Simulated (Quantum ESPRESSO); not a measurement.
**CsCdF3 under changes of volume**

One of the cells (18.065 Å³/atom); the others are scaled copies at fixed shape and fractional positions:

```
CELL_PARAMETERS angstrom
4.48681 0.00000 0.00000
0.00000 4.48681 0.00000
0.00000 0.00000 4.48681
ATOMIC_POSITIONS crystal
Cs 0.00000 0.00000 0.00000
Cd 0.50000 0.50000 0.50000
F 0.50000 0.50000 0.00000
F 0.50000 0.00000 0.50000
F 0.00000 0.50000 0.50000
```

The cell is a database's computed one.

* Program: Quantum ESPRESSO 7.5
* Functional: LDA
* Potentials or basis: GBRV 1.5 LDA
* Cutoff: 612 eV
* Density cutoff: 4898 eV
* k mesh: 6 × 6 × 6
* Occupations: fermi-dirac, width 0.05 eV
* Spin: no spin polarisation

```tsv
volume (Å³/atom)	energy over the lowest point (meV/atom)	pressure (GPa)	gap on the mesh (eV)
16.981	0.00	-0.5	3.09
17.343	2.60	-1.9	3.06
17.704	?	?	?
18.065	16.77	-4.3	2.98
18.427	27.62	-5.3	2.94
18.788	40.56	-6.2	2.91
19.149	55.29	-7.0	2.87
```

Problem. What does the run at 17.704 Å³/atom give?

Solution. Energy over the lowest point 8.33 meV/atom; pressure -3.2 GPa; gap on the mesh 3.02 eV.

Worked out: A Birch-Murnaghan fit of order 3 (a polynomial in V^(-2/3)) to the other rows has its minimum at 16.89 Å³/atom, just outside them, with B0 = V·E''(V) = 76 GPa and B' = 5.2. It gives 8.32 meV/atom at 17.704 Å³/atom, against the run's 8.33, and -dE/dV = -3.2 GPa, against -3.2. A straight line through the other rows of the gap, of slope -1.85 eV per unit of ln V, gives 3.02 eV, against the run's 3.02.

Energies are extrapolated to zero smearing.

Caveats: spin-orbit coupling is left out, which moves the levels of the heavy elements.

A mesh can miss the band edges.

Run times: 7 timed runs behind this (LDA single point; inputs of 5 atoms) took 25 to 33 s of wall time each (median 30 s), on 2 MPI ranks of Intel Xeon Platinum 8259CL (Skylake/Cascade Lake). Launch command: `OMP_NUM_THREADS=1 mpirun -n 2 pw.x -nk 2 -in pw.in > pw.out`. The hosts were shared with other jobs, which can slow a run.
